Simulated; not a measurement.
# Band structure of Sr

```yaml
crystal:
  lattice:
    - [-3.70636, 3.70636, 2.02088]
    - [3.70636, -3.70636, 2.02088]
    - [3.70636, 3.70636, -2.02088]
  atoms:
    - { symbol: Sr, position: [0.75000, 0.25000, 0.50000] }
    - { symbol: Sr, position: [0.00000, 0.00000, 0.00000] }
```

Atoms are numbered in the order listed.

The cell is the one relaxed in the Materials Project (mp-10617), not relaxed further here; entries there can be hypothetical.

Level of theory: DFT, r2SCAN, all-electron LAPW, scalar-relativistic.

The runs use a Γ-centred 12×12×12 k mesh, Fermi–Dirac smearing of 0.05 eV, basis error target 0.5 meV/atom, no spin polarisation.

Points in fractions of the reciprocal vectors of this cell: Γ (0, 0, 0), X (0, 0, 0.5), M (-0.5, 0.5, 0.5), Z (0.324, 0.324, -0.324), Z0 (-0.324, 0.676, 0.324), P (0.25, 0.25, 0.25). The path joins them by straight lines in the order Γ–X–M–Γ–Z–Z0–M–X–P; legs that retrace an earlier one aren't tabulated. Energies are in eV from the Fermi level.

(1) List the levels at Γ between -20 and 0.5 eV.

(2) List the levels at Z between -20 and 0.5 eV.

(3) List the levels at P between -20 and 0.5 eV.

(4) What is the band gap?

Results:

(1) -19.52 (×2), -19.30 (×2), -19.28 (×2), -3.60, -0.32.

(2) -19.52 (×2), -19.46, -19.42, -19.26 (×2), -0.12 (×2), 0.23, 0.42.

(3) -19.51 (×2), -19.38 (×2), -19.35 (×2), -0.17 (×2), -0.05 (×2).

(4) none: bands cross the Fermi level, a metal.

Timing: the run behind this (2 atoms in its input) needed 37 s on one thread (processor not recorded). The program was a development build.
